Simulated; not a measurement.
Runs of the program on Te2Au. Symmetry: C2/m, No. 12, monoclinic system. The conventional cell has a = 7.195 Å, b = 4.415 Å, c = 5.070 Å, α = 90.00°, β = 90.04°, γ = 90.00°. Au (site symmetry 2/m) has 6 Te at 2.67 to 2.98 Å as nearest neighbours. Around Te (site symmetry m) lie 3 Au at 2.67 to 2.98 Å.

```csv
task,level,spin,cell,k mesh,cutoff (eV),smearing,points for each segment of the path,mesh quality,gap on the mesh (eV),pressure (GPa),largest force (eV/Å)
single point,PBE,off,as given,7 × 7 × 5,420,gaussian 0.021 eV,-,not flagged,none,1.4,0.27
single point,PBE,off,as given,7 × 7 × 5,420,gaussian 0.017 eV,-,not flagged,none,1.4,0.27
single point,PBE,off,as given,7 × 7 × 5,420,gaussian 0.024 eV,-,not flagged,none,1.4,0.27
single point,PBE,off,as given,7 × 7 × 5,420,gaussian 0.025 eV,-,not flagged,none,1.4,0.27
single point,PBE,off,as given,7 × 7 × 5,420,gaussian 0.016 eV,-,not flagged,none,1.4,0.27
single point,PBE,off,as given,7 × 7 × 5,420,gaussian 0.027 eV,-,not flagged,none,1.4,0.27
band structure,r2SCAN,off,as given,7 × 7 × 5,500,fermi-dirac 0.05 eV,14,not flagged,none,0.1,0.13
single point,PBE,off,as given,7 × 7 × 5,420,gaussian 0.028 eV,-,not flagged,none,1.4,0.27
band structure,r2SCAN,"SOC, no magnetisation",as given,5 × 5 × 4,500,fermi-dirac 0.05 eV,14,not flagged,none,0.0,(a)
band structure,HSE06,off,as given,4 × 4 × 3,420,fermi-dirac 0.05 eV,4,coarse,none,-1.2,(b)
relaxation of cell and atoms,BLYP,off,relaxed,7 × 7 × 5,420,fermi-dirac 0.05 eV,-,not flagged,none,0.0,-
single point,PBE,off,as given,7 × 7 × 5,420,gaussian 0.022 eV,-,not flagged,none,1.4,0.27
```

Alike in all rows: potentials or basis built-in PAW.

Fill in the values left out.

(a) 0.11; (b) 0.26.

Caveats: some runs use coarse meshes; the PAW data sets come from PBE, with cores solved anew for the run's functional, which leaves a small shift of forces and pressure (some runs); spin-orbit coupling is left out, which moves the levels of the heavy elements (some runs); the thresholds are loose for stress (some runs); the plane-wave basis is chosen anew once the cell has moved, so the energies of steps on either side of that aren't comparable (some runs).

A k mesh can miss the band edges, and rows without SOC leave out spin-orbit coupling on Au, Te.

A gap of «none» marks a metal or a gap under the smearing width.

Wall-clock times with 3 atoms in the input: PBE single point (8 runs), 3 to 4.5 s each; r2SCAN band structure, 19 s; BLYP cell relaxation, 61 s; r2SCAN band structure with spin-orbit coupling, 2.1 min; HSE06 band structure, 3.2 min. They ran on 2 threads of AMD EPYC 9R14 (Zen 4) or Intel Xeon Platinum 8488C (Sapphire Rapids). Launch command: `dft run input.yaml --threads 2 --pin off --max-ram 5632MiB --backend cpu --events-out ev --progress --plain --runs-dir out`. The times give a sense of scale, and aren't a controlled comparison. The hosts were shared, and the program was a development build.
